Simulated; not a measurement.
How far is PAW off for EuN?

```
Eu N
1.0
     0.00000    2.50700    2.50700
     2.50700    0.00000    2.50700
     2.50700    2.50700    0.00000
Eu N
1 1
Direct
  0.00000 0.00000 0.00000
  0.50000 0.50000 0.50000
```

Atoms are numbered in the order listed.

The cell is COD entry 9008631, as deposited and not checked against the literature; nothing was relaxed.

Semilocal functionals without a Hubbard term describe localised f shells poorly; where the shell is localised, the real material differs.

Other magnetic orders may lie lower; this is the state that the run reached.

Spin–orbit coupling is left out, though it moves levels of the heavy atoms by tenths of an eV or more.

All numbers are computed: DFT, PBE, PAW with the program's default frozen-core files, scalar-relativistic; DFT, PBE, all-electron PAW with datasets made for the crystal, scalar-relativistic; DFT, PBE, all-electron LAPW, scalar-relativistic.

For PAW: a Γ-centred 11×11×11 k mesh, Fermi–Dirac smearing of 0.03 eV, cutoff 420 eV, spin-polarised from start moments Eu1 7 μB. The crystal-made all-electron datasets (AE datasets) take a cutoff of 300 eV at this cell. LAPW targets a basis error of 0.5 meV/atom. The runs share mesh, smearing and spin set-up. Plane-wave (PAW) pressures include the program's estimate of the Pulay term.

Stress and pressure are positive in compression.

Levels count from the Fermi level.

```json
{"quantity": "pressure (GPa)", "PAW": "2.02", "AE datasets": "2.21", "LAPW": "2.21"}
{"quantity": "moment of the cell (μB)", "PAW": "6.000", "AE datasets": "6.000", "LAPW": "6.000"}
{"quantity": "highest filled spin-up level at U (eV)", "PAW": "-0.266", "AE datasets": "-0.269", "LAPW": "-0.269"}
{"quantity": "lowest empty spin-up level at U (eV)", "PAW": "0.167", "AE datasets": "0.167", "LAPW": "0.167"}
{"quantity": "highest filled spin-up level at Γ (eV)", "PAW": "-0.280", "AE datasets": "-0.285", "LAPW": "-0.285"}
{"quantity": "lowest empty spin-up level at Γ (eV)", "PAW": "1.427", "AE datasets": "1.430", "LAPW": "1.430"}
{"quantity": "highest filled spin-up level at K (eV)", "PAW": "-0.266", "AE datasets": "-0.269", "LAPW": "-0.269"}
{"quantity": "lowest empty spin-up level at K (eV)", "PAW": "0.167", "AE datasets": "0.167", "LAPW": "0.167"}
```

PAW's pressure differs from the LAPW value by -0.19 GPa.

Timing: 3 timed runs behind this (inputs of 2 atoms) took 18 to 74 s of wall time each, on one thread of Arm Neoverse V2. Launch command: `dft run input.yaml --threads 1 --pin off --max-ram 3072MiB --backend cpu --events-out ev --progress --plain --runs-dir out`. The hosts were shared, so the times are rough. The program was a development build.
